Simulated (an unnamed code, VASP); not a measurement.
## One calculation of Si2Ru, two programs

```
CELL_PARAMETERS angstrom
0.00000 2.78329 2.78329
2.78329 0.00000 2.78329
2.78329 2.78329 0.00000
ATOMIC_POSITIONS crystal
Ru 0.00000 0.00000 0.00000
Si 0.75000 0.75000 0.75000
Si 0.25000 0.25000 0.25000
```

Change from the starting cell: volume scaled by 0.94.

Alike in both runs: task single point; functional PBE; k mesh 8 × 8 × 8; occupations fermi-dirac, width 0.05 eV; no spin polarisation.

```csv
,VASP,unnamed code
version,VASP 6.6.1,unnamed code
potentials or method,"VASP PAW PBE potentials, release 64 (Ru_pv, Si)",unnamed-code PAW
plane-wave cutoff (eV),520,420
valence electrons in the cell,22,24
```

```csv
,VASP,unnamed code,unnamed code less VASP
gap on the k mesh at the Fermi level (eV),none,none,-
pressure (GPa),11.5,11.5,-0.01
```

A gap of «none» marks a metal or a gap that the smearing closes. The two sets of potentials don't hold the same shells in valence.

Cost of the runs:

|  | VASP | unnamed code |
| --- | --- | --- |
| wall time | not given | 0.5 s |
| run on | 1 core | 2 threads |
| processor | Intel Xeon Platinum 8488C (Sapphire Rapids) | Intel Xeon 6975P-C (Granite Rapids) |
| launch command | `mpirun -np 1 vasp_std > vasp.out` | `dft run input.yaml --threads 2 --pin off --max-ram 5120MiB --backend cpu --events-out ev --progress --plain --runs-dir out` |

Each time is that of a single run on a shared host, so it is rough. A run may also have computed things that aren't shown. The unnamed code was a development build.
